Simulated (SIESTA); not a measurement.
AlAs:

```xyz
2
Lattice="0.0000 2.8304 2.8304 2.8304 0.0000 2.8304 2.8304 2.8304 0.0000" Properties=species:S:1:pos:R:3 pbc="T T T"
As    4.2456    4.2456    4.2456
Al    0.0000    0.0000    0.0000
```

Base run:

- Program: SIESTA 5.4.2
- Functional: BLYP
- Potentials or basis: PseudoDojo 0.4 standard (PBE files)
- Basis: DZP (energy shift 0.003 Ry; two zetas on semicore shells)
- Grid cutoff: 500 Ry
- Energy shift: 0.003 Ry
- k mesh: 8 × 8 × 8
- Occupations: fermi-dirac, width 0.05 eV
- Spin: no spin polarisation

Its results: band gap on the k mesh 1.88 eV, indirect (least direct gap 2.40 eV); pressure 6.0 GPa.

After a change of settings the same cell gave: band gap on the k mesh 1.47 eV, indirect (least direct gap 2.10 eV); pressure -0.5 GPa. Which change was it?
A. functional from BLYP to LDA; potentials or basis from PseudoDojo 0.4 standard (PBE files) to PseudoDojo 0.4 standard (LDA files)
B. functional from BLYP to PBE; basis from DZP (energy shift 0.003 Ry; two zetas on semicore shells) to DZ (energy shift 0.003 Ry; two zetas on semicore shells)
C. functional from BLYP to PBE; basis from DZP (energy shift 0.003 Ry; two zetas on semicore shells) to TZP (energy shift 0.003 Ry; two zetas on semicore shells)

A.

Caveats: the basis of atomic orbitals isn't converged, which shifts pressures, moduli and gaps; the potentials were made for another functional, which shifts forces and pressure (some runs).

Wall-clock times with 2 atoms in the input: PBE band structure (2 runs), 12 to 44 s each on one thread of AMD EPYC 9R45 (Zen 5); LDA band structure, 31 s on one thread of AMD EPYC 9R45 (Zen 5); BLYP band structure, 32 s on one thread of Intel Xeon 6975P-C (Granite Rapids). This isn't a like-for-like benchmark. The hosts were shared, so the times are rough.
